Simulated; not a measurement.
## Notes on K$_{4}$BeP$_{2}$

```
P K Be
1.0
     5.59680    0.00000    0.00000
    -2.79840    4.84697    0.00000
     0.00000   -3.23131    8.39052
P K Be
2 4 1
Direct
  0.07885 0.15770 0.23655
  0.92115 0.84230 0.76345
  0.37662 0.75324 0.12986
  0.62338 0.24676 0.87014
  0.20862 0.41724 0.62586
  0.79138 0.58276 0.37414
  0.00000 0.00000 0.00000
```

Single point with PBE, no spin polarisation. Cutoff 420 eV, PAW datasets, 6×6×6 Γ-centred k mesh, fermi-dirac filling (width 0.1 eV).

- Stress: The pressure is 0.2 GPa (compression positive), so with the atoms held at these fractions the cell is close to zero pressure.
- Charges: Bader charges in e: K +0.73, Be +1.43, P -2.17. In the mean Be gives up most and P takes most.
- Forces: The largest is on P1 (and as large on other atoms): 0.13 eV/Å, components (0.00, 0.00, 0.13). It makes 180° with the line to a nearest neighbour, Be7 at 1.98 Å, pointing away from it.
- Electronic structure: The gap is 1.15 eV, indirect (the least direct gap found is 1.19 eV). A semilocal functional usually gives too small a gap.
- Band edges: Within 0.7 eV of the edges, the states project mainly on P p (89 %) below the gap and on K s (62 %) and P s (21 %) above it.
- Formation energy: -0.40 eV an atom against the elements' usual phases (free molecules for gases, crystals otherwise, with no correction for O₂ or N₂), so it is bound against them; other compounds may still compete. Relaxing would lower it.

Origin: a database entry at a rescaled volume.

Run time, from a saved density: 40 s on 1 thread of AMD EPYC 9R45 96-Core Processor (Zen 5), on a shared host, peak memory 0.61 GiB. The time holds forces, stress, Bader, DOS, ELF.
